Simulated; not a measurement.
All-electron card of YbAg

```
CELL_PARAMETERS angstrom
3.67870 0.00000 0.00000
0.00000 3.67870 0.00000
0.00000 0.00000 3.67870
ATOMIC_POSITIONS crystal
Yb 0.50000 0.50000 0.50000
Ag 0.00000 0.00000 0.00000
```

Atom numbers follow the list: Yb1, Ag2.

The cell is COD entry 2310067, as deposited and not checked against the literature; nothing was relaxed.

Where the f shell is localised, expect the real compound to differ from this run without U.

No spin–orbit coupling, which matters for the heavy atoms here.

Levels of theory: DFT, PBE, all-electron LAPW, scalar-relativistic; DFT, PBE, PAW with the program's default frozen-core files, scalar-relativistic.

For LAPW: a Γ-centred 11×11×11 k mesh, Fermi–Dirac smearing of 0.05 eV, basis error target 0.5 meV/atom, no spin polarisation. PAW takes a cutoff of 420 eV at this cell. The runs share mesh, smearing and spin set-up. Values come from LAPW unless marked.

```json
{"Band gap": "none: with an odd electron count and no spin polarisation the bands can't all be full, a metal in this set-up (spin order or a larger cell could open a gap)", "Löwdin charges (with 0.11 e of the cell spilling out of the atomic basis, so their sizes and signs hang on that basis)": "Yb1 -0.36, Ag2 0.47 e", "Volume per atom": "168.0 bohr³"}
```

(1) Give the computed value. Pressure at this cell.

(2) Give the computed value. Bader charges (from the PAW run).

(3) Predict this quantity. Density of states at the Fermi level (0.2 eV bin).

Answers

(1) -3.8 kbar.

(2) Yb1 +1.20, Ag2 -1.20 e.

(3) 2.61 states/eV per cell.

Timing: of two timed runs behind this (inputs of 2 atoms), the shorter took 18 s of wall time and the longer 40 s, on one thread (processor not recorded). Launch command: `dft run input.yaml --threads 1 --pin off --max-ram 3072MiB --backend cpu --events-out ev --progress --plain --runs-dir out`. The program was a development build.
